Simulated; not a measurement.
Random displacements in GaN

Theory: DFT r2SCAN, scalar-relativistic, plane waves, PAW. Cutoff 350 eV, Γ-centred 6×6×4 k-points, Gaussian smearing of 0.05 eV. The mesh is coarse. The cutoff lies under the one recommended for these potentials. No spin polarisation. Energies are free energies at this smearing, counted from the undisturbed cell; pressure is positive in compression.

Reference structure (as given, not relaxed at this level):

```
Ga N
1.0
     3.18000    0.00000    0.00000
    -1.59000    2.75396    0.00000
     0.00000    0.00000    5.16600
Ga N
2 2
Direct
  0.33333 0.66667 0.00000
  0.66667 0.33333 0.50000
  0.33333 0.66667 0.37500
  0.66667 0.33333 0.87500
```

The atoms are displaced (Å, in the unstrained cell):

```tsv
atom	ux	uy	uz
Ga1	-0.032	0.006	-0.033
Ga2	-0.043	0.019	0.043
N3	0.056	-0.011	0.001
N4	0.019	-0.015	-0.010
```

Strain (Voigt, engineering shear): (-0.0234, -0.0316, 0.0488, -0.0417, -0.0403, 0.0946).

Problem. What are the energy change, the stress and the forces?

Solution. ΔE = 170.7 meV/atom; stress (xx, yy, zz, yz, xz, xy; compression positive) (17.90, 17.86, -12.10, 1.35, 8.63, -19.08) GPa; gap on the mesh 1.71 eV.
```
atom Fx (eV/Å) Fy Fz
 Ga1       0.07  -0.01   1.37
 Ga2       2.70  -0.94   0.13
  N3      -2.90   0.90  -1.19
  N4       0.13   0.06  -0.31
```

Cost: 1 run of about 0.22 core-minutes, on Intel Xeon Processor @ 2.70GHz (shared hosts).